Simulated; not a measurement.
**BaTiO$_{3}$: how the plane-wave cutoff moves the results**

These are results of DFT PBE, scalar-relativistic, plane waves, PAW, not measurements.

```
Ba Ti O
1.0
     3.97308    0.01069    0.00135
     0.00858    2.83468    2.79347
    -0.00664   -2.89290    2.85151
Ba Ti O
1 1 3
Direct
  0.02480 0.99223 0.97297
  0.48329 0.51978 0.49630
  0.00363 0.49500 0.51325
  0.48166 0.51184 0.00555
  0.49376 0.00109 0.49253
```

- Γ-centred k-mesh: 6×6×6
- occupation rule: Gaussian smearing, 0.02 eV
- spin treatment: unpolarised
- valence charge of the PAW sets: Ba 10, Ti 12, O 6

The atoms stay fixed while the plane-wave cutoff is varied. ΔE is the energy extrapolated to zero smearing, less that of the reference run (600 eV). The cell was strained and its atoms displaced at random, so that forces don't vanish. Spin–orbit coupling is left out. Pressure is positive in compression and holds a correction for the finite cutoff (Pulay stress).

Times are rough; the reference took 51 s on 1 thread of Intel(R) Xeon(R) Processor @ 2.50GHz (Skylake/Cascade Lake), with other jobs on the host, peak memory 0.54 GiB.

```
cutoff (eV)  ΔE (meV/atom) P (GPa) largest change of a force component (eV/Å) gap on mesh (eV) plane waves at Γ  wall time (s)
        200           4807     8.99                                       1.263             1.597               431             16
        250              ?        ?                                           ?                 ?                 ?              ?
        300              ?        ?                                           ?                 ?                 ?              ?
        350           59.1     4.09                                       0.006             1.870               949             27
        420           3.78     4.00                                       0.001             1.872              1263             33
        600           0.00     4.00                                       0.000             1.872              2129             51
```

(1) Fill in the withheld rows.

## Answers

(1) The withheld rows:

| cutoff (eV) | ΔE (meV/atom) | P (GPa) | largest change of a force component (eV/Å) | gap on mesh (eV) | plane waves at Γ | wall time (s) |
| --- | --- | --- | --- | --- | --- | --- |
| 250 | 1291 | -0.62 | 0.205 | 1.851 | 597 | 18 |
| 300 | 315 | 3.36 | 0.197 | 1.826 | 745 | 20 |